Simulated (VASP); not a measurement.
Crystal: TiCo3.

```
Co Ti
1.0
     3.57100    0.00000    0.00000
     0.00000    3.57100    0.00000
     0.00000    0.00000    3.57100
Co Ti
3 1
Cartesian
  1.7855 1.7855 0.0000
  1.7855 0.0000 1.7855
  0.0000 1.7855 1.7855
  0.0000 0.0000 0.0000
```

Base run:

| Property | Result |
| --- | --- |
| Program | VASP 6.6.1 |
| Functional | PBE |
| Potentials or basis | VASP PAW PBE potentials, release 64 (Co, Ti_sv) |
| Cutoff | 520 eV |
| k mesh | 8 × 8 × 8 |
| Occupations | fermi-dirac, width 0.05 eV |
| Spin | collinear spin, ferromagnetic start |
| Starting moments | [2.0, 2.0, 2.0, 1.0] μB |

Its results: band gap on the k mesh none (metal or under the smearing width); pressure 1.7 GPa; net moment 1.35 μB per cell; site moments Co +0.54; Ti -0.21 μB.

Problem. The run is repeated on the same cell with these changes: occupations from fermi-dirac, width 0.05 eV to gaussian, width 0.026 eV; further incar settings from ALGO = Normal; EDIFF = 1e-07; NBANDS = 32 to ALGO = Normal; EDIFF = 1e-06. What comes out?

Solution. Band gap on the k mesh none (metal or under the smearing width); pressure 1.8 GPa; net moment 1.48 μB per cell; site moments Co +0.59; Ti -0.22 μB.

Of two timed runs behind this (PBE single point; inputs of 4 atoms), the shorter took 49 s of wall time and the longer 73 s, on one MPI rank of Intel Xeon 6975P-C (Granite Rapids). Launch command: `mpirun -np 1 vasp_std > vasp.out`. The hosts were shared with other jobs, which can slow a run.
